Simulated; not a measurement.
GdNi:

```
CELL_PARAMETERS angstrom
1.88900 -5.18250 0.00000
1.88900 5.18250 0.00000
0.00000 0.00000 4.22100
ATOMIC_POSITIONS crystal
Gd 0.14000 0.86000 0.75000
Gd 0.86000 0.14000 0.25000
Ni 0.42800 0.57200 0.75000
Ni 0.57200 0.42800 0.25000
```

Base run:

- Program: an electronic-structure code
- Functional: PBE
- Potentials or basis: built-in PAW
- Cutoff: 420 eV (not typed: the program's choice for these potentials)
- k mesh: 8 × 8 × 6
- Occupations: fermi-dirac, width 0.05 eV
- Spin: collinear spin, ferromagnetic start
- Starting moments: [7.0, 7.0, 1.0, 1.0] μB

Its results: band gap on the k mesh none (metal or under the smearing width); pressure -0.2 GPa; net moment 14.44 μB per cell; site moments Gd +7.00; Ni -0.03 μB; largest force 0.121 eV/Å.

Task: The run is repeated on the same cell with these changes: spin from collinear spin, ferromagnetic start to collinear spin, antiferromagnetic start; moments at the start from [7.0, 7.0, 1.0, 1.0] to [7.0, -7.0, 1.0, -1.0]. What comes out?

Result: Band gap on the k mesh none (metal or under the smearing width); pressure -0.2 GPa; net moment 0.00 μB per cell; site moments Gd +6.96, -6.96; Ni -0.01, +0.01 μB; largest force 0.138 eV/Å.

Caveats: spin-orbit coupling is left out, which moves the levels of the heavy elements; without U or exact exchange the f levels are misplaced, which can close gaps and shift moments and volumes.

Timing: of two timed runs behind this (PBE single point; inputs of 4 atoms), the shorter took 44 s of wall time and the longer 91 s, on 2 threads of Arm Neoverse V2. Launch command: `dft run input.yaml --threads 2 --pin off --max-ram 5632MiB --backend cpu --events-out ev --progress --plain --runs-dir out`. The hosts were shared, and the program was a development build.
